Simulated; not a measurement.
# RhAl and the effect of the pressure

The cell as given:

Space group Pm-3m (No. 221). a = 2.977 Å, b = 2.977 Å, c = 2.977 Å, α = 90.00°, β = 90.00°, γ = 90.00°
| atom | site | symmetry | x | y | z |
| --- | --- | --- | --- | --- | --- |
| Rh | 1b | m-3m | 0.5000 | 0.5000 | 0.5000 |
| Al | 1a | m-3m | 0.0000 | 0.0000 | 0.0000 |

The cell comes from a database or a generator and needn't be the stable form of this composition.

Kept alike: task relaxation of cell and atoms; functional PBEsol; k mesh 9 × 9 × 9; occupations fermi-dirac, width 0.05 eV; no spin polarisation. Program: an electronic-structure code, all-electron LAPW, scalar-relativistic. The mesh is that of the run's cell of 2 atoms. No spin-orbit coupling.

| pressure, P (GPa) | volume (Å³/atom) |
| --- | --- |
| 0 | 13.120 |
| 5 | 12.830 |
| 10 | ? |
| 20 | 12.125 |
| 30 | 11.751 |

The relaxations keep at least the cell's symmetry (Pm-3m). For a metal such a mesh leaves the last digits unconverged. The runs follow the start's structure, whether or not it is the stable one at these pressures.

Q: Fit the rows shown and predict the run at 10 GPa.

A: Murnaghan's form V = V0 (1 + B′P/B0)^(-1/B′) through the rows shown has V0 = 13.1199, B0 = 213.4 GPa and B′ = 4.26 (largest miss 0.0003); at P = 10 it gives 12.571 Å³/atom. The run gave: volume 12.571 Å³/atom.

Run times: 5 timed runs behind this (PBEsol cell relaxation; inputs of 2 atoms) took 37 to 57 s of wall time each (median 48 s), on one thread of Intel Xeon at 2.5 GHz (Skylake/Cascade Lake). Launch command: `dft run input.yaml --threads 1 --pin off --max-ram 3072MiB --backend cpu --events-out ev --progress --plain --runs-dir out`. The hosts were shared, so the times are rough. The program was a development build.
